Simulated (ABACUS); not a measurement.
**HgS: equation of state with PBE**

The system is HgS.

```
Hg S
1.0
     0.00000    2.92585    2.92585
     2.92585    0.00000    2.92585
     2.92585    2.92585    0.00000
Hg S
1 1
Direct
  0.00000 0.00000 0.00000
  0.75000 0.75000 0.75000
```

Measurements of this composition are mostly on another form, of space group No. 152.

```yaml
Program: ABACUS 3.10.1
Task: equation of state
Functional: PBE
Potentials_or_basis: SG15 ONCV 1.2 PBE
Cutoff: 1361 eV
Density_cutoff: 5442 eV
Basis: TZDP LCAO (the cutoffs set its grid)
k_mesh: 7 × 7 × 7
Occupations: fermi-dirac, width 0.05 eV
Spin: no spin polarisation
Orbital_files: Hg Hg_confined-atom_7au_4s3p3d1f.orb, S S_confined-atom_7au_3s3p2d1f.orb
Radial_cutoff_of_the_potentials_pseudo_rcut: 10 bohr
SCF_threshold_on_the_density: 1e-07
Max_SCF_steps: 100
Eigensolver: genelpa
Mixing: broyden
Mixing_share: 0.7
Symmetry_key: 1
Bands: 17
```

```json
{"Equilibrium volume": "27.08 Å³/atom (rough: see the caveat)", "Bulk modulus": "51 GPa (rough)"}
```

Energy against volume, from the lowest point:
| volume (Å³/atom) | energy (meV/atom) |
| --- | --- |
| 23.544 | 93.66 |
| 24.546 | 43.67 |
| 25.548 | 13.71 |
| 26.550 | 0.00 |

All runs of the series together: 25 s on 4 threads of Intel(R) Xeon(R) 6975P-C (Granite Rapids), with other jobs on the host.

Caveat: the atomic orbitals were generated for these runs and aren't a published set; the minimum lies near or beyond the end of the volumes run; the basis of atomic orbitals isn't converged, which shifts pressures, moduli and gaps. The run has no spin-orbit coupling, so splittings on Hg are missing.
